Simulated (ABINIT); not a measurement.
Runs of ABINIT 10.8.3 (patched build) on CaClF (Rorisite). Symmetry: P4/nmm, No. 129, tetragonal system. Conventional cell: a = 3.894 Å, b = 3.894 Å, c = 6.818 Å, α = 90.00°, β = 90.00°, γ = 90.00°. Around Ca (site symmetry 4mm) lie 4 F at 2.36 Å. Around Cl (site symmetry 4mm) lie 5 Ca at 2.96 to 3.05 Å and 4 F at 3.12 Å and 4 Cl at 3.38 Å. F (site symmetry -4m2) is surrounded by 4 Ca at 2.36 Å. 

```tsv
level	gap on the mesh (eV)	pressure (GPa)	largest force (eV/Å)
BLYP	5.68	3.2	0.02
LDA	5.39	(a)	0.32
r2SCAN	6.27	-1.2	0.14
AM05	5.58	-1.2	0.14
SCAN	(b)	-1.8	0.20
```

Alike in all rows: task band structure; potentials or basis JTH PAW PBE v2.0; no spin polarisation; cell as given; k mesh 7 × 7 × 4; cutoff (eV) 816; smearing fermi-dirac 0.05 eV.

**Question.** Estimate the missing entries.

**Answer.** (a) -5.9; (b) 6.29.

Caveats: the PAW data sets were made with another functional, which shifts forces and pressure a little.

Runs at the PBE level aren't shown here.

Wall time of the runs with 6 atoms in the input: LDA band structure, 3.6 min; BLYP band structure, 3.6 min; AM05 band structure, 3.6 min; r2SCAN band structure, 9.5 min; SCAN band structure, 9.5 min. They ran on 4 MPI ranks of Arm Neoverse V1. This isn't a like-for-like benchmark. The hosts were shared with other jobs.
